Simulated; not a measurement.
A relaxation computed with an electronic-structure code, from input to last step.

```yaml
crystal:
  lattice:
    - [1.7879393956, 1.0322672912, 4.8725405761]
    - [-1.7879393956, 1.0322672912, 4.8725405761]
    - [0.0, -2.0645345828, 4.8725405761]
  atoms:
    - { symbol: Ca, position: [0.0, 0.0, 0.0] }
    - { symbol: C, position: [0.5, 0.5, 0.5] }
    - { symbol: "N", position: [0.4166835858, 0.4166835858, 0.4166835858] }
    - { symbol: "N", position: [0.5833164142, 0.5833164142, 0.5833164142] }
basis:
  ecutwfc: 420
kpoints:
  mp_grid: { grid: [9, 9, 9] }
hamiltonian:
  xc: pbe
scf:
  occupations: { method: gaussian, width: 0.02 }
output:
  forces: true
  stress: true
  eigenvalues: true
relax:
  adjacent_minimum: "off"
  f_tol: 0.01
  max_steps: 30
  cell: { stress_tol: 0.1, fix: [volume] }
```

```bash
dft run input.yaml --threads 1 --pin off --max-ram 2560MiB --backend cpu --events-out ev --progress --plain --runs-dir out
```

The calculation used DFT PBE, scalar-relativistic, plane waves, PAW.

The volume is held at 0.91 times that of the relaxed cell.

Of 4 frames 3 are shown, positions in Å and forces in eV/Å; the SCF threshold varies from step to step. Steps run on the plane waves of an earlier cell, with a Pulay correction in the pressure. The basis is chosen afresh for the last frame, the zero of the energies, and at times for earlier ones too; energy and pressure step there, also at an unchanged geometry.

```xyz
4
Lattice="1.7879 1.0323 4.8725 -1.7879 1.0323 4.8725 0.0000 -2.0645 4.8725" Properties=species:S:1:pos:R:3:forces:R:3 pbc="T T T" step=1 free_energy_over_end_meV_per_atom=2.87 pressure_GPa=9.50
Ca    0.0000    0.0000    0.0000    0.0000    0.0000    0.0000
C     0.0000    0.0000    7.3088    0.0000    0.0000    0.0000
N     0.0000    0.0000    6.0909    0.0000    0.0000   -0.9326
N     0.0000    0.0000    8.5267    0.0000    0.0000    0.9326
4
Lattice="1.7774 1.0262 4.9305 -1.7774 1.0262 4.9305 0.0000 -2.0524 4.9305" Properties=species:S:1:pos:R:3:forces:R:3 pbc="T T T" step=2 free_energy_over_end_meV_per_atom=0.07 pressure_GPa=7.44
Ca    0.0000    0.0000    0.0000    0.0000    0.0000    0.0000
C     0.0000    0.0000    7.3958    0.0000    0.0000    0.0000
N     0.0000    0.0000    6.1685    0.0000    0.0000   -0.1293
N     0.0000    0.0000    8.6231    0.0000    0.0000    0.1293
4
Lattice="1.7802 1.0278 4.9151 -1.7802 1.0278 4.9151 0.0000 -2.0556 4.9151" Properties=species:S:1:pos:R:3:forces:R:3 pbc="T T T" step=4 free_energy_over_end_meV_per_atom=0.00 pressure_GPa=7.36
Ca    0.0000    0.0000    0.0000    0.0000    0.0000    0.0000
C     0.0000    0.0000    7.3727    0.0000    0.0000    0.0000
N     0.0000    0.0000    6.1441    0.0000    0.0000    0.0053
N     0.0000    0.0000    8.6012    0.0000    0.0000   -0.0053
```

Time: 33 s on 1 thread of Arm Neoverse N1 (shared host), peak memory 0.36 GiB.